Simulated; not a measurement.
Computed with DFT, PBE, PAW with the program's default frozen-core files, scalar-relativistic.

Fixed geometries (conventional cell, sites, source; prototypes and MP cells may be hypothetical) and settings:

CaCd2As2: P-3m1, a = 4.39 Å, b = 4.39 Å, c = 7.18 Å, α = 90.00°, β = 90.00°, γ = 120.00°; Ca 1a (0.000 0.000 0.000), Cd 2d (0.333 0.667 0.633), As 2d (0.333 0.667 0.238); COD 7221220, reported; 9×9×5 k mesh, smearing 0.05 eV, no spin
CaMg2As2: P-3m1, a = 4.34 Å, b = 4.34 Å, c = 7.13 Å, α = 90.00°, β = 90.00°, γ = 120.00°; Ca 1a (0.000 0.000 0.000), Mg 2d (0.333 0.667 0.634), As 2d (0.333 0.667 0.251); COD 7221199, reported; 7×7×4 k mesh, smearing 0.08 eV, no spin
CaZn2P2: P-3m1, a = 4.04 Å, b = 4.04 Å, c = 6.84 Å, α = 90.00°, β = 90.00°, γ = 120.00°; Ca 1a (0.000 0.000 0.000), Zn 2d (0.333 0.667 0.632), P 2d (0.333 0.667 0.261); COD 7221217, reported; 10×10×5 k mesh, smearing 0.05 eV, no spin
CaTl: Pm-3m, a = 3.85 Å, b = 3.85 Å, c = 3.85 Å, α = 90.00°, β = 90.00°, γ = 90.00°; Ca 1a (0.000 0.000 0.000), Tl 1b (0.500 0.500 0.500); COD 9008809, reported; 10×10×10 k mesh, smearing 0.03 eV, no spin

Semilocal functionals give too small gaps and can close them; gaps under 0.4 eV may also close off the mesh.

No spin–orbit coupling, which matters for the heavy atoms here.

The table gives the Bader charge on Ca.

```json
{"compound": "CaCd2As2 (P-3m1)", "charge": "+1.40 e", "gap": "0.29 eV"}
{"compound": "CaMg2As2 (P-3m1)", "charge": "+1.40 e", "gap": "1.28 eV"}
{"compound": "CaZn2P2 (P-3m1)", "charge": "+1.40 e", "gap": "0.88 eV"}
{"compound": "CaTl (Pm-3m)", "charge": "?", "gap": "none"}
```

What belongs in the row "CaTl (Pm-3m)", column "charge"?

+1.25 e.

Run times: 4 timed runs behind this (inputs of 2 to 5 atoms) needed 13 to 31 s of wall time each, on 1 to 2 threads (processor not recorded). The program was a development build.
